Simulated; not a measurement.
**SnPt3 under changes of volume**

One of the cells (16.000 Å³/atom); the others are scaled copies at fixed shape and fractional positions:

```
Pt Sn
1.0
     4.00000    0.00000    0.00000
     0.00000    4.00000    0.00000
     0.00000    0.00000    4.00000
Pt Sn
3 1
Direct
  0.50000 0.50000 0.00000
  0.50000 0.00000 0.50000
  0.00000 0.50000 0.50000
  0.00000 0.00000 0.00000
```

```yaml
Program: an electronic-structure code
Functional: r2SCAN
Potentials_or_basis: built-in PAW
Cutoff: "500 eV (not typed: the program's choice for these potentials)"
k_mesh: 7 × 7 × 7
Occupations: fermi-dirac, width 0.05 eV
Spin: no spin polarisation
```

```csv
volume (Å³/atom),energy over the lowest point (meV/atom),pressure (GPa)
15.040,?,?
15.360,42.62,15.5
15.680,17.76,9.6
16.000,3.98,4.4
16.320,0.00,-0.2
16.640,4.64,-4.3
16.960,16.91,-7.9
```

Problem. What does the run at 15.040 Å³/atom give?

Solution. Energy over the lowest point 80.05 meV/atom; pressure 22.1 GPa.

Worked out: A Birch-Murnaghan fit of order 3 (a polynomial in V^(-2/3)) to the other rows has its minimum at 16.30 Å³/atom with B0 = V·E''(V) = 222 GPa and B' = 5.4. It gives 80.05 meV/atom at 15.040 Å³/atom, against the run's 80.05, and -dE/dV = 22.2 GPa, against 22.1.

Energies are extrapolated to zero smearing.

Caveats: the PAW data sets come from PBE, with cores solved anew for the run's functional, which leaves a small shift of forces and pressure.

Time and hardware: 7 timed runs behind this (r2SCAN single point; inputs of 4 atoms) took 4.3 to 5.9 s of wall time each (median 5.5 s), on 2 threads of Arm Neoverse V1. Launch command: `dft run input.yaml --threads 2 --pin off --max-ram 5632MiB --backend cpu --events-out ev --progress --plain --runs-dir out`. The hosts were shared, and the program was a development build.
